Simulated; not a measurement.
Set up this calculation, as the native input.

```yaml
Task: electric field gradients
Functional: PBE
Potentials_or_basis: all-electron PAW datasets made for the crystal
Cutoff: 280 eV (chosen from the basis error)
k_mesh: 8 × 8 × 8
Occupations: fermi-dirac, width 0.05 eV
Spin: no spin polarisation
```

The system is BiO.

```
Bi O
1.0
     1.99990    1.15464    3.12233
    -1.99990    1.15464    3.12233
     0.00000   -2.30928    3.12233
Bi O
1 1
Direct
  0.00727 0.00727 0.00727
  0.26773 0.26773 0.26773
```

The cell comes from a database or a generator and needn't be the stable form of this composition.

These files were run (other wordings do the same):

input.yaml

```yaml
crystal:
  lattice:
    - [1.9998985427, 1.154641962, 3.1223286876]
    - [-1.9998985427, 1.154641962, 3.1223286876]
    - [0.0, -2.309283924, 3.1223286876]
  atoms:
    - { symbol: Bi, position: [0.007272, 0.007272, 0.007272] }
    - { symbol: O, position: [0.267728, 0.267728, 0.267728] }
kpoints:
  mp_grid: { grid: [8, 8, 8] }
scf:
  occupations: { method: fermi_dirac, width: 0.05 }
hamiltonian:
  xc: pbe
  pseudopotentials: { kind: all_electron, datasets: crystal }
output:
  forces: true
  stress: true
  eigenvalues: true
  efg: {}
```

Potentials or basis: all-electron PAW datasets made for the crystal.

The run is started by

```sh
$ dft run input.yaml --threads 1 --pin off --max-ram 3072MiB --backend cpu --events-out ev --progress --plain --runs-dir out
```

Results of the run:

```yaml
Pressure: 0.4 GPa
Largest_force: 0.014 eV/Å
Band_gap_on_the_k_mesh: none (metal or under the smearing width)
```

Caveat: spin-orbit coupling is left out, which moves the levels of the heavy elements; an odd number of electrons without spin polarisation forces a metal; a magnetic or distorted state may lie lower.

Run time: 18 s on 1 thread of Arm Neoverse V2, with other jobs on the host, peak memory 0.62 GiB.
